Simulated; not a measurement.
# Notes on HgWO₄

```
W Hg O
1.0
     0.00000    6.10213    0.00000
     5.77875   -3.05107    0.00000
     2.05901    0.00000   -4.80358
W Hg O
2 2 8
Direct
  0.18680 0.00000 0.75000
  0.81320 0.00000 0.25000
  0.50000 0.50000 0.00000
  0.00000 0.50000 0.50000
  0.18840 0.19320 0.97090
  0.99520 0.80680 0.52910
  0.81160 0.80680 0.02910
  0.00480 0.19320 0.47090
  0.48110 0.23020 0.52770
  0.25090 0.76980 0.97230
  0.51890 0.76980 0.47230
  0.74910 0.23020 0.02770
```

Level: PBE, no spin polarisation; 420 eV; 5×5×5 Γ-centred mesh; fermi-dirac occupations (width 0.1 eV); the program, fixed geometry.

- Forces: The largest is on O6 (and as large on other atoms): 0.45 eV/Å, components (0.39, 0.11, -0.20). It makes 7° with the line to a nearest neighbour, W1 at 1.98 Å, pointing towards it.
- Stress: The pressure is -1.0 GPa (compression positive), so with the atoms held at these fractions the cell would first shrink. The principal stresses -3.0, -0.1, 0.0 GPa differ, so its shape would change too.
- Contacts: W–O at 1.76 Å: least valence density 1.62 e/Å³ and ELF 0.35 there. Hg–O at 2.08 Å: least valence density 0.75 e/Å³ and ELF 0.21 there. Both are smooth PAW fields, read partly inside the augmentation spheres.
- Electronic structure: The gap is 2.38 eV, indirect (the least direct gap found is 2.53 eV). A semilocal functional usually gives too small a gap.

Origin: a database entry at a rescaled volume. Caveats: no spin-orbit coupling, which can shift this gap by tenths of an eV.

Timing: the run behind this (12 atoms in its input) needed 2.4 min of wall time on one thread (processor not recorded). The program was a development build.
